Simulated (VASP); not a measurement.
# HoAs (Fm-3m) in VASP: notebook, part 4 of 6

VASP 6.6.1. The steps go on from the part before.

### Step 36. Equation of state, PBE, collinear spin, ferromagnetic start, 24.72 Å³/atom

File INCAR:

```
SYSTEM = HoAs
PREC = Accurate
ENCUT = 220
EDIFF = 1E-6
ISMEAR = 0
SIGMA = 0.05
LREAL = .FALSE.
LASPH = .TRUE.
NELM = 100
ALGO = Normal
ISIF = 2
LWAVE = .FALSE.
LCHARG = .FALSE.
ISPIN = 2
MAGMOM = 4 0
LORBIT = 11
LMAXMIX = 6
GGA = PE
ADDGRID = .FALSE.
```

File KPOINTS:

```
Automatic mesh
0
G
  7 7 7
  0 0 0
```

File POSCAR:

```
HoAs
1.0
    0.0000000000      2.9130612634      2.9130612634
    2.9130612634      0.0000000000      2.9130612634
    2.9130612634      2.9130612634      0.0000000000
Ho As
1 1
Direct
    0.5000000000      0.5000000000      0.5000000000
    0.0000000000      0.0000000000      0.0000000000
```

Potentials or basis: VASP PAW PBE potentials, release 64 (Ho, As).

Command:

```console
> cat potpaw_PBE.64/Ho/POTCAR potpaw_PBE.64/As/POTCAR > POTCAR
> mpirun -np 1 vasp_std > vasp.out
```

Wall time 38 s (1 thread of Intel Xeon 6975P-C (Granite Rapids), shared host); peak memory 0.13 GiB.

The run converged, but a check on its numbers failed (symmetry, net force, bounds or a known fault of this set-up), so they aren't taken as properties of the crystal.

Caveat: the cutoff lies under the usual one of these potentials, so the numbers hold a large basis-set error; the magnetic or orbital state may not be the lowest; spin-orbit coupling is left out, which moves the levels of the heavy elements; without U or exact exchange the f levels are misplaced, which can close gaps and shift moments and volumes.

### Step 37. Equation of state, PBE, collinear spin, ferromagnetic start, 23.28 Å³/atom

INCAR, as its differences from that of step 36:

```diff
@@ -2,3 +2,3 @@
 PREC = Accurate
-ENCUT = 220
+ENCUT = 460
 EDIFF = 1E-6
```

File KPOINTS:

```
Automatic mesh
0
G
  5 5 5
  0 0 0
```

File POSCAR:

```
HoAs
1.0
    0.0000000000      2.8553616442      2.8553616442
    2.8553616442      0.0000000000      2.8553616442
    2.8553616442      2.8553616442      0.0000000000
Ho As
1 1
Direct
    0.5000000000      0.5000000000      0.5000000000
    0.0000000000      0.0000000000      0.0000000000
```

Command:

```console
> cat potpaw_PBE.64/Ho/POTCAR potpaw_PBE.64/As/POTCAR > POTCAR
> mpirun -np 1 vasp_std > vasp.out
```

It took 51 s on 1 thread of Intel Xeon 6975P-C (Granite Rapids), shared host; peak memory 0.17 GiB.

The run converged, but some of its settings lie outside the range that counts as converged, so its numbers aren't taken as properties of the crystal.

Results:

* Free energy: -13.9456 eV
* Pressure: 5.0 GPa
* Band gap on the k mesh: none (metal or under the smearing width)
* Net moment: 3.92 μB per cell
* Site moments: Ho +3.75; As +0.01 μB
* Valence electrons inside the program's atomic spheres: Ho 18.47; As 2.90

Caveat: the k mesh is coarse (spacing up to 0.38 Å⁻¹), so the values aren't converged; the magnetic or orbital state may not be the lowest; spin-orbit coupling is left out, which moves the levels of the heavy elements; without U or exact exchange the f levels are misplaced, which can close gaps and shift moments and volumes.

### Step 38. Equation of state, PBE, collinear spin, ferromagnetic start, 24.72 Å³/atom

INCAR is that of step 37.

KPOINTS is that of step 37.

File POSCAR:

```
HoAs
1.0
    0.0000000000      2.9130612634      2.9130612634
    2.9130612634      0.0000000000      2.9130612634
    2.9130612634      2.9130612634      0.0000000000
Ho As
1 1
Direct
    0.5000000000      0.5000000000      0.5000000000
    0.0000000000      0.0000000000      0.0000000000
```

Command:

```console
> cat potpaw_PBE.64/Ho/POTCAR potpaw_PBE.64/As/POTCAR > POTCAR
> mpirun -np 1 vasp_std > vasp.out
```

Wall time 84 s (1 thread of Intel Xeon 6975P-C (Granite Rapids), shared host); peak memory 0.21 GiB.

The run converged, but some of its settings lie outside the range that counts as converged, so its numbers aren't taken as properties of the crystal.

What came out:

```yaml
Free_energy: -14.0005 eV
Pressure: 0.7 GPa
Band_gap_on_the_k_mesh: none (metal or under the smearing width)
Net_moment: 3.88 μB per cell
Site_moments: Ho +3.71; As +0.02 μB
Valence_electrons_inside_the_program's_atomic_spheres: Ho 18.44; As 2.87
```

Caveat: the k mesh is coarse (spacing up to 0.37 Å⁻¹), so the values aren't converged; the magnetic or orbital state may not be the lowest; spin-orbit coupling is left out, which moves the levels of the heavy elements; without U or exact exchange the f levels are misplaced, which can close gaps and shift moments and volumes.

### Step 39. Equation of state, PBE, collinear spin, ferromagnetic start, 23.28 Å³/atom

INCAR, as its differences from that of step 38:

```diff
@@ -5,3 +5,3 @@
 ISMEAR = 0
-SIGMA = 0.05
+SIGMA = 0.5
 LREAL = .FALSE.
```

KPOINTS is that of step 38.

File POSCAR:

```
HoAs
1.0
    0.0000000000      2.8553616442      2.8553616442
    2.8553616442      0.0000000000      2.8553616442
    2.8553616442      2.8553616442      0.0000000000
Ho As
1 1
Direct
    0.5000000000      0.5000000000      0.5000000000
    0.0000000000      0.0000000000      0.0000000000
```

Potentials or basis: VASP PAW PBE potentials, release 64 (Ho, As).

Command:

```console
> cat potpaw_PBE.64/Ho/POTCAR potpaw_PBE.64/As/POTCAR > POTCAR
> mpirun -np 1 vasp_std > vasp.out
```

Wall time 50 s (1 thread of Intel Xeon 6975P-C (Granite Rapids), shared host); peak memory 0.17 GiB.

The run converged, but some of its settings lie outside the range that counts as converged, so its numbers aren't taken as properties of the crystal.

Results:

```
Free energy                                           : -13.9770 eV
Pressure                                              : 4.9 GPa
Band gap on the k mesh                                : none (metal or under the smearing width)
Net moment                                            : 3.76 μB per cell
Site moments                                          : Ho +3.66; As +0.01 μB
Valence electrons inside the program's atomic spheres : Ho 18.50; As 2.89
```

Caveat: the k mesh is coarse (spacing up to 0.38 Å⁻¹), so the values aren't converged; the magnetic or orbital state may not be the lowest; spin-orbit coupling is left out, which moves the levels of the heavy elements; without U or exact exchange the f levels are misplaced, which can close gaps and shift moments and volumes.

### Step 40. Equation of state, PBE, collinear spin, ferromagnetic start, 24.72 Å³/atom

INCAR is that of step 39.

KPOINTS is that of step 39.

File POSCAR:

```
HoAs
1.0
    0.0000000000      2.9130612634      2.9130612634
    2.9130612634      0.0000000000      2.9130612634
    2.9130612634      2.9130612634      0.0000000000
Ho As
1 1
Direct
    0.5000000000      0.5000000000      0.5000000000
    0.0000000000      0.0000000000      0.0000000000
```

Command:

```console
> cat potpaw_PBE.64/Ho/POTCAR potpaw_PBE.64/As/POTCAR > POTCAR
> mpirun -np 1 vasp_std > vasp.out
```

It took 63 s on 1 thread of Intel Xeon 6975P-C (Granite Rapids), shared host; peak memory 0.2 GiB.

The run converged, but some of its settings lie outside the range that counts as converged, so its numbers aren't taken as properties of the crystal.

Results:

```
Free energy                                           : -14.0284 eV
Pressure                                              : 0.5 GPa
Band gap on the k mesh                                : none (metal or under the smearing width)
Net moment                                            : 3.74 μB per cell
Site moments                                          : Ho +3.64; As +0.01 μB
Valence electrons inside the program's atomic spheres : Ho 18.47; As 2.86
```

Caveat: the k mesh is coarse (spacing up to 0.37 Å⁻¹), so the values aren't converged; the magnetic or orbital state may not be the lowest; spin-orbit coupling is left out, which moves the levels of the heavy elements; without U or exact exchange the f levels are misplaced, which can close gaps and shift moments and volumes.

### Step 41. Equation of state, PBE, collinear spin, ferromagnetic start, 23.28 Å³/atom

INCAR, as its differences from that of step 40:

```diff
@@ -5,3 +5,3 @@
 ISMEAR = 0
-SIGMA = 0.5
+SIGMA = 0.2
 LREAL = .FALSE.
```

KPOINTS is that of step 40.

File POSCAR:

```
HoAs
1.0
    0.0000000000      2.8553616442      2.8553616442
    2.8553616442      0.0000000000      2.8553616442
    2.8553616442      2.8553616442      0.0000000000
Ho As
1 1
Direct
    0.5000000000      0.5000000000      0.5000000000
    0.0000000000      0.0000000000      0.0000000000
```

Command:

```console
> cat potpaw_PBE.64/Ho/POTCAR potpaw_PBE.64/As/POTCAR > POTCAR
> mpirun -np 1 vasp_std > vasp.out
```

It took 58 s on 1 thread of Intel Xeon 6975P-C (Granite Rapids), shared host; peak memory 0.18 GiB.

The run converged, but some of its settings lie outside the range that counts as converged, so its numbers aren't taken as properties of the crystal.

Results:

```yaml
Free_energy: -13.9673 eV
Pressure: 5.7 GPa
Band_gap_on_the_k_mesh: none (metal or under the smearing width)
Net_moment: 3.82 μB per cell
Site_moments: Ho +3.71; As -0.01 μB
Valence_electrons_inside_the_program's_atomic_spheres: Ho 18.49; As 2.90
```

Caveat: the k mesh is coarse (spacing up to 0.38 Å⁻¹), so the values aren't converged; the magnetic or orbital state may not be the lowest; spin-orbit coupling is left out, which moves the levels of the heavy elements; without U or exact exchange the f levels are misplaced, which can close gaps and shift moments and volumes.

### Step 42. Equation of state, PBE, collinear spin, ferromagnetic start, 24.72 Å³/atom

INCAR is that of step 41.

KPOINTS is that of step 41.

File POSCAR:

```
HoAs
1.0
    0.0000000000      2.9130612634      2.9130612634
    2.9130612634      0.0000000000      2.9130612634
    2.9130612634      2.9130612634      0.0000000000
Ho As
1 1
Direct
    0.5000000000      0.5000000000      0.5000000000
    0.0000000000      0.0000000000      0.0000000000
```

Potentials or basis: VASP PAW PBE potentials, release 64 (Ho, As).

Command:

```console
> cat potpaw_PBE.64/Ho/POTCAR potpaw_PBE.64/As/POTCAR > POTCAR
> mpirun -np 1 vasp_std > vasp.out
```

It took 46 s on 1 thread of Intel Xeon 6975P-C (Granite Rapids), shared host; peak memory 0.19 GiB.

These settings aren't checked as converged: the numbers below hold their error.

What came out:

```
Free energy                                           : -13.9526 eV
Pressure                                              : 0.9 GPa
Band gap on the k mesh                                : none (metal or under the smearing width)
Net moment                                            : 3.76 μB per cell
Site moments                                          : Ho +3.63; As +0.02 μB
Valence electrons inside the program's atomic spheres : Ho 18.47; As 2.86
```

Caveat: the k mesh is coarse (spacing up to 0.37 Å⁻¹), so the values aren't converged; the magnetic or orbital state may not be the lowest; spin-orbit coupling is left out, which moves the levels of the heavy elements; without U or exact exchange the f levels are misplaced, which can close gaps and shift moments and volumes.

### Step 43. Equation of state, PBE, collinear spin, ferromagnetic start, 23.28 Å³/atom

INCAR, as its differences from that of step 42:

```diff
@@ -5,3 +5,3 @@
 ISMEAR = 0
-SIGMA = 0.2
+SIGMA = 0.01
 LREAL = .FALSE.
```

KPOINTS is that of step 42.

File POSCAR:

```
HoAs
1.0
    0.0000000000      2.8553616442      2.8553616442
    2.8553616442      0.0000000000      2.8553616442
    2.8553616442      2.8553616442      0.0000000000
Ho As
1 1
Direct
    0.5000000000      0.5000000000      0.5000000000
    0.0000000000      0.0000000000      0.0000000000
```

Command:

```console
> cat potpaw_PBE.64/Ho/POTCAR potpaw_PBE.64/As/POTCAR > POTCAR
> mpirun -np 1 vasp_std > vasp.out
```

Run time: 76 s. Hardware: 1 thread of Intel Xeon 6975P-C (Granite Rapids), shared host; peak memory 0.17 GiB.

These settings aren't checked as converged: the numbers below hold their error.

What came out:

| Item | Value |
| --- | --- |
| Free energy | -13.9427 eV |
| Pressure | 4.8 GPa |
| Band gap on the k mesh | none (metal or under the smearing width) |
| Net moment | 3.97 μB per cell |
| Site moments | Ho +3.76; As +0.03 μB |
| Valence electrons inside the program's atomic spheres | Ho 18.47; As 2.90 |

Caveat: the k mesh is coarse (spacing up to 0.38 Å⁻¹), so the values aren't converged; the magnetic or orbital state may not be the lowest; spin-orbit coupling is left out, which moves the levels of the heavy elements; without U or exact exchange the f levels are misplaced, which can close gaps and shift moments and volumes.

### Step 44. Equation of state, PBE, collinear spin, ferromagnetic start, 24.72 Å³/atom

INCAR is that of step 43.

KPOINTS is that of step 43.

File POSCAR:

```
HoAs
1.0
    0.0000000000      2.9130612634      2.9130612634
    2.9130612634      0.0000000000      2.9130612634
    2.9130612634      2.9130612634      0.0000000000
Ho As
1 1
Direct
    0.5000000000      0.5000000000      0.5000000000
    0.0000000000      0.0000000000      0.0000000000
```

Command:

```console
> cat potpaw_PBE.64/Ho/POTCAR potpaw_PBE.64/As/POTCAR > POTCAR
> mpirun -np 1 vasp_std > vasp.out
```

It took 1.9 min on 1 thread of Intel Xeon 6975P-C (Granite Rapids), shared host; peak memory 0.19 GiB.

The run converged, but some of its settings lie outside the range that counts as converged, so its numbers aren't taken as properties of the crystal.

Results:

| Quantity | Value |
| --- | --- |
| Free energy | -13.9968 eV |
| Pressure | 0.7 GPa |
| Band gap on the k mesh | none (metal or under the smearing width) |
| Net moment | 3.93 μB per cell |
| Site moments | Ho +3.72; As +0.04 μB |
| Valence electrons inside the program's atomic spheres | Ho 18.43; As 2.87 |

Caveat: the k mesh is coarse (spacing up to 0.37 Å⁻¹), so the values aren't converged; the magnetic or orbital state may not be the lowest; spin-orbit coupling is left out, which moves the levels of the heavy elements; without U or exact exchange the f levels are misplaced, which can close gaps and shift moments and volumes.

### Step 45. Equation of state, PBE, collinear spin, ferromagnetic start, 23.28 Å³/atom

INCAR, as its differences from that of step 44:

```diff
@@ -1,3 +1,3 @@
 SYSTEM = HoAs
-PREC = Accurate
+PREC = Low
 ENCUT = 460
@@ -5,3 +5,3 @@
 ISMEAR = 0
-SIGMA = 0.01
+SIGMA = 0.05
 LREAL = .FALSE.
```

KPOINTS is that of step 44.

File POSCAR:

```
HoAs
1.0
    0.0000000000      2.8553616442      2.8553616442
    2.8553616442      0.0000000000      2.8553616442
    2.8553616442      2.8553616442      0.0000000000
Ho As
1 1
Direct
    0.5000000000      0.5000000000      0.5000000000
    0.0000000000      0.0000000000      0.0000000000
```

Potentials or basis: VASP PAW PBE potentials, release 64 (Ho, As).

Command:

```console
> cat potpaw_PBE.64/Ho/POTCAR potpaw_PBE.64/As/POTCAR > POTCAR
> mpirun -np 1 vasp_std > vasp.out
```

It took 52 s on 1 thread of Intel Xeon 6975P-C (Granite Rapids), shared host; peak memory 0.12 GiB.

The run converged, but some of its settings lie outside the range that counts as converged, so its numbers aren't taken as properties of the crystal.

Results:

- Free energy: -13.9473 eV
- Pressure: 4.9 GPa
- Band gap on the k mesh: none (metal or under the smearing width)
- Net moment: 3.92 μB per cell
- Site moments: Ho +3.75; As +0.02 μB
- Valence electrons inside the program's atomic spheres: Ho 18.47; As 2.90

Caveat: the k mesh is coarse (spacing up to 0.38 Å⁻¹), so the values aren't converged; the magnetic or orbital state may not be the lowest; spin-orbit coupling is left out, which moves the levels of the heavy elements; without U or exact exchange the f levels are misplaced, which can close gaps and shift moments and volumes.

### Step 46. Equation of state, PBE, collinear spin, ferromagnetic start, 24.72 Å³/atom

INCAR is that of step 45.

KPOINTS is that of step 45.

File POSCAR:

```
HoAs
1.0
    0.0000000000      2.9130612634      2.9130612634
    2.9130612634      0.0000000000      2.9130612634
    2.9130612634      2.9130612634      0.0000000000
Ho As
1 1
Direct
    0.5000000000      0.5000000000      0.5000000000
    0.0000000000      0.0000000000      0.0000000000
```

Command:

```console
> cat potpaw_PBE.64/Ho/POTCAR potpaw_PBE.64/As/POTCAR > POTCAR
> mpirun -np 1 vasp_std > vasp.out
```

Run time: 33 s. Hardware: 1 thread of Intel Xeon 6975P-C (Granite Rapids), shared host; peak memory 0.13 GiB.

The run converged, but some of its settings lie outside the range that counts as converged, so its numbers aren't taken as properties of the crystal.

What came out:

| Property | Result |
| --- | --- |
| Free energy | -14.0029 eV |
| Pressure | 0.7 GPa |
| Band gap on the k mesh | none (metal or under the smearing width) |
| Net moment | 3.87 μB per cell |
| Site moments | Ho +3.71; As +0.02 μB |
| Valence electrons inside the program's atomic spheres | Ho 18.44; As 2.87 |

Caveat: the k mesh is coarse (spacing up to 0.37 Å⁻¹), so the values aren't converged; the magnetic or orbital state may not be the lowest; spin-orbit coupling is left out, which moves the levels of the heavy elements; without U or exact exchange the f levels are misplaced, which can close gaps and shift moments and volumes.

### Step 47. Equation of state, PBE, collinear spin, ferromagnetic start, 23.28 Å³/atom

INCAR, as its differences from that of step 46:

```diff
@@ -1,3 +1,3 @@
 SYSTEM = HoAs
-PREC = Low
+PREC = Normal
 ENCUT = 460
```

KPOINTS is that of step 46.

File POSCAR:

```
HoAs
1.0
    0.0000000000      2.8553616442      2.8553616442
    2.8553616442      0.0000000000      2.8553616442
    2.8553616442      2.8553616442      0.0000000000
Ho As
1 1
Direct
    0.5000000000      0.5000000000      0.5000000000
    0.0000000000      0.0000000000      0.0000000000
```

Command:

```console
> cat potpaw_PBE.64/Ho/POTCAR potpaw_PBE.64/As/POTCAR > POTCAR
> mpirun -np 1 vasp_std > vasp.out
```

Wall time 32 s (1 thread of Intel Xeon 6975P-C (Granite Rapids), shared host); peak memory 0.15 GiB.

The run converged, but some of its settings lie outside the range that counts as converged, so its numbers aren't taken as properties of the crystal.

Results:

```
Free energy                                           : -13.9456 eV
Pressure                                              : 5.0 GPa
Band gap on the k mesh                                : none (metal or under the smearing width)
Net moment                                            : 3.92 μB per cell
Site moments                                          : Ho +3.75; As +0.01 μB
Valence electrons inside the program's atomic spheres : Ho 18.48; As 2.90
```

Caveat: the k mesh is coarse (spacing up to 0.38 Å⁻¹), so the values aren't converged; the magnetic or orbital state may not be the lowest; spin-orbit coupling is left out, which moves the levels of the heavy elements; without U or exact exchange the f levels are misplaced, which can close gaps and shift moments and volumes.

### Step 48. Equation of state, PBE, collinear spin, ferromagnetic start, 24.72 Å³/atom

INCAR is that of step 47.

KPOINTS is that of step 47.

File POSCAR:

```
HoAs
1.0
    0.0000000000      2.9130612634      2.9130612634
    2.9130612634      0.0000000000      2.9130612634
    2.9130612634      2.9130612634      0.0000000000
Ho As
1 1
Direct
    0.5000000000      0.5000000000      0.5000000000
    0.0000000000      0.0000000000      0.0000000000
```

Potentials or basis: VASP PAW PBE potentials, release 64 (Ho, As).

Command:

```console
> cat potpaw_PBE.64/Ho/POTCAR potpaw_PBE.64/As/POTCAR > POTCAR
> mpirun -np 1 vasp_std > vasp.out
```

It took 38 s on 1 thread of Intel Xeon 6975P-C (Granite Rapids), shared host; peak memory 0.15 GiB.

The run converged, but some of its settings lie outside the range that counts as converged, so its numbers aren't taken as properties of the crystal.

What came out:

```
Free energy                                           : -14.0006 eV
Pressure                                              : 0.6 GPa
Band gap on the k mesh                                : none (metal or under the smearing width)
Net moment                                            : 3.88 μB per cell
Site moments                                          : Ho +3.71; As +0.02 μB
Valence electrons inside the program's atomic spheres : Ho 18.44; As 2.87
```

Caveat: the k mesh is coarse (spacing up to 0.37 Å⁻¹), so the values aren't converged; the magnetic or orbital state may not be the lowest; spin-orbit coupling is left out, which moves the levels of the heavy elements; without U or exact exchange the f levels are misplaced, which can close gaps and shift moments and volumes.

(Continued in part 5 of 6.)
